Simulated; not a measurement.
## Li₁₀B₁₄Cl₂O₂₅, one structure, two calculations

Cell: a Materials Project structure (computed, not necessarily an observed phase), ions relaxed with PBE at fixed cell.

Space group F23 (No. 196); a = 12.2357 Å.

| site | Wyckoff | site symmetry | x | y | z |
| --- | --- | --- | --- | --- | --- |
| Li1 | 16e | .3. | 0.8658 | 0.1342 | 0.8658 |
| Li5 | 24g | 2.. | 0.4571 | 0.7500 | 0.2500 |
| B11 | 16e | .3. | 0.6010 | 0.6010 | 0.3990 |
| B15 | 16e | .3. | 0.0810 | 0.9190 | 0.0810 |
| B19 | 24f | 2.. | 0.7495 | 0.5000 | 0.5000 |
| Cl25 | 4d | 23. | 0.2500 | 0.7500 | 0.2500 |
| Cl26 | 4c | 23. | 0.7500 | 0.2500 | 0.7500 |
| O27 | 48h | 1 | 0.1799 | 0.5971 | 0.4808 |
| O39 | 48h | 1 | 0.5986 | 0.6828 | 0.4771 |
| O51 | 4a | 23. | 0.0000 | 0.0000 | 0.0000 |

One atom of each set is listed; the run and its k-mesh use a cell of 51 atoms with edges of 8.65, 8.65, 8.65 Å.

First run. Computed with an electronic-structure code: DFT, PBE, plane waves and PAW, scalar-relativistic, 420 eV cutoff, Γ-centred 3×3×3 k-points, Fermi–Dirac smearing 0.02 eV.

```csv
site,V_zz (10²¹ V/m²),η
Li1,0.021,0.00
Li5,0.18,0.77
B11,2.41,0.00
B15,1.46,0.00
B19,0.17,0.45
O27,8.29,0.76
O39,8.84,0.50
```

Second run. The same atoms and settings, except that the functional is r2SCAN and the cutoff is 500 eV.

Question: Given the first result, estimate the second.

Answer: 

```
site   V_zz     η  change of V_zz
 Li1  0.033  0.00           +0.01
 Li5   0.18  0.80            0.00
 B11   2.56  0.00           +0.15
 B15   1.53  0.00           +0.07
 B19   0.17  0.40            0.00
 O27   8.35  0.76           +0.06
 O39   8.90  0.51           +0.06
```

The largest change of V_zz is on B11, from 2.41 to 2.56. In per cent, |V_zz| changes by +5 to +6 on B, +1 on O (all sites that start above 0.5). Sites without a gradient aren't listed.

With these PAW files V_zz is typically within 2 to 3 % of all-electron values, but misses above 10 % occur on Li.
For the second run: At this cell the principal stresses reach 5 GPa in size with r2SCAN, which can matter for small gradients. The largest force is 0.3 eV/Å, so the atoms aren't at the calculated equilibrium and relaxing them would move these values.

Time and hardware: of two timed runs behind this (inputs of 51 atoms), the shorter needed 87 s of wall time and the longer 1.7 min, on one thread of Arm Neoverse V2. Launch command: `dft run input.yaml --threads 1 --pin off --max-ram 3072MiB --backend cpu --events-out ev --progress --plain --runs-dir out`. The hosts were shared, and the program was a development build.
